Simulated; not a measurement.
## Levels of theory for In2O3 (corundum sites, R-3c)

Measured values to be reproduced:
- band gap: 3.08 eV (optical gap from linear extrapolation of the absorption edge; UV-visible absorption, Tauc-type extrapolation; powder; Tauc-type extrapolation of powder absorption edge; transition type (direct or indirect) not stated; optical onset may differ from fundamental gap; “Fabrication and performance enhancement of an In2O3/BiVO4 heterojunction for N-butanol gas sensing applications”, 2024, pmc:11650617)

The calculated numbers come from a plane-wave code. No magnetic order and no zero-point or thermal motion.

Structure: a 10-atom cell of In2O3 built on the corundum structure (relaxed group R-3c), at its r2SCAN minimum. In is surrounded by 6 O at 2.13–2.26 Å; O is surrounded by 4 In at 2.13–2.26 Å.

Space group R-3c:H (No. 167). a = 5.508 Å, b = 5.508 Å, c = 14.563 Å, α = 90.00°, β = 90.00°, γ = 120.00°
```tsv
atom	site	symmetry	x	y	z
In	12c	3.	0.3333	0.6667	0.3096
O	18e	.2	0.0367	0.6667	0.4167
```

Relaxed lattice by functional, symmetry kept:

| functional | k mesh | a (Å) | c (Å) | volume (Å³/atom) |
| --- | --- | --- | --- | --- |
| PBE | 6×6×6 | 5.576 | 14.757 | 13.24 |
| r2SCAN | 6×6×6 | 5.508 | 14.563 | 12.75 |
| PBEsol | 6×6×6 | 5.512 | 14.537 | 12.75 |

Band edges at fixed r2SCAN geometry:

| level | k mesh | gap (eV) | kind | edges | least direct gap (eV) |
| --- | --- | --- | --- | --- | --- |
| PBE | 6×6×6 | 1.22 | indirect | Γ–S₀ (0.50) → Γ | 1.27 |
| PBE+SOC | 6×6×6 | 1.22 | indirect | (0, 0.193, -0.198) → Γ | 1.26 |
| r2SCAN | 6×6×6 | 1.80 | indirect | (0, 0.193, -0.198) → Γ | 1.84 |
| HSE06 | 4×4×4 | 2.73 | indirect | (0, 0.193, -0.198) → Γ | 2.74 |
| PBE0 | 4×4×4 | 3.42 | indirect | (0, 0.193, -0.198) → Γ | 3.43 |

PBE, PBE+SOC: smearing of 0.02 eV; the others have fixed occupations.
Wave cutoffs: 420 eV, 500 eV (r2SCAN).
Points off the special ones are mesh points or PBE's searched band edges, reused at the other levels.

HSE06 gives an indirect gap of 2.73 eV, from k = (0, 0.193, -0.198) to Γ; the least direct gap is 2.74 eV at Γ. Least and direct gap differ so little that the kind isn't settled. Spin-orbit coupling changes the PBE gap by 0.00 eV, to 1.22 eV.

r2SCAN covers 38 % of the step from PBE to HSE06. For gaps to 0.1 eV, spin-orbit coupling (up to 0.01 eV here) can be left out. Direct and least gap lie within 0.04 eV at some levels, so the kind of gap isn't settled.

r2SCAN (ground state on 6×6×6): The electronic dielectric tensor ε∞ is 4.55 along x and y, 4.32 along z. Born charges, averaged over directions: In +3.35, O -2.24 e. The program notes that the ground state's band table doesn't vouch for all the bands that the response reads.

Calculation and measurement side by side:
- Gap, measured 3.08 eV (optical): PBE 1.22 (-1.86), PBE+SOC 1.22 (-1.86), r2SCAN 1.80 (-1.28), HSE06 2.73 (-0.35), PBE0 3.42 (+0.34) eV.
Measured gaps include zero-point and thermal shifts, optical ones also the exciton binding, and spin-orbit coupling, which only the levels marked +SOC hold. Reports marked as nanostructured, strained, doped, implanted or mixed samples, and transport gaps, were set aside.

Coordinates of k points refer to the reciprocal vectors of the primitive cell of the runs.

The meshes of the hybrids are coarse, so their gaps aren't converged to the digits shown.

Cost: 10 timed runs behind this took 9.5 s to 2.2 min of wall time each (median 47 s), on 2 threads of AMD EPYC 7R13 (Zen 3), plus one NVIDIA H100 GPU for 5 of the runs. For example: PBE band structure (10 atoms), 9.5 s on 2 threads; r2SCAN single point (10 atoms), 13 s on 2 threads; PBE relaxation (10 atoms), 46 s on 2 threads; r2SCAN relaxation (10 atoms), 48 s on 2 threads; PBEsol phonon run, 83 s on one NVIDIA H100 GPU, with 2 threads; PBE0 single point (10 atoms), 84 s on one NVIDIA H100 GPU, with 2 threads. This isn't a like-for-like benchmark. The hosts were shared, and the program was a development build.
